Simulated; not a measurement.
# Notes on TiPbO3

```
Pb Ti O
1.0
     3.98532    0.00000    0.00000
     0.00000    3.98532    0.00000
     0.00000    0.00000    4.16969
Pb Ti O
1 1 3
Direct
  0.00000 0.00000 0.00000
  0.50000 0.50000 0.53250
  0.50000 0.50000 0.09600
  0.50000 0.00000 0.59600
  0.00000 0.50000 0.59600
```

Method: LDA, no spin polarisation; PAW, plane waves to 420 eV, 7×7×6 Γ-centred mesh, fermi-dirac occupations (width 0.1 eV), atoms fixed.

Contacts: Ti–O at 1.82 Å: least valence density 1.03 e/Å³ and ELF 0.27 there. Pb–O at 2.61 Å: least valence density 0.25 e/Å³ and ELF 0.14 there, a closed-shell (ionic or weak) contact. Both are smooth PAW fields, read partly inside the augmentation spheres.
Stress: The pressure is -14.8 GPa (compression positive), so with the atoms held at these fractions the cell would first shrink. The principal stresses -15.2, -15.2, -14.1 GPa differ, so its shape would change too.
Charges: Bader charges in e: Ti +2.18, Pb +1.35, O -1.19 to -1.14. In the mean Ti gives up most and O takes most.
Electronic structure: The gap is 1.75 eV, indirect (the least direct gap found is 2.02 eV). A semilocal functional usually gives too small a gap.
Formation energy: -2.56 eV an atom against the elements' usual phases (free molecules for gases, crystals otherwise, with no correction for O₂ or N₂), so it is bound against them; other compounds may still compete. Relaxing would lower it.
Forces: The largest is on O3: 0.72 eV/Å, components (0.00, 0.00, 0.72). It makes 0° with the line to a nearest neighbour, Ti2 at 1.82 Å, pointing towards it.
Band edges: Within 0.7 eV of the edges, the states project mainly on O p (88 %) below the gap and on Ti d (86 %) above it.

Origin: a database entry at a rescaled volume. 

Run time: the run behind this (5 atoms in its input) took 50 s (wall time) on one thread (processor not recorded). The program was a development build.
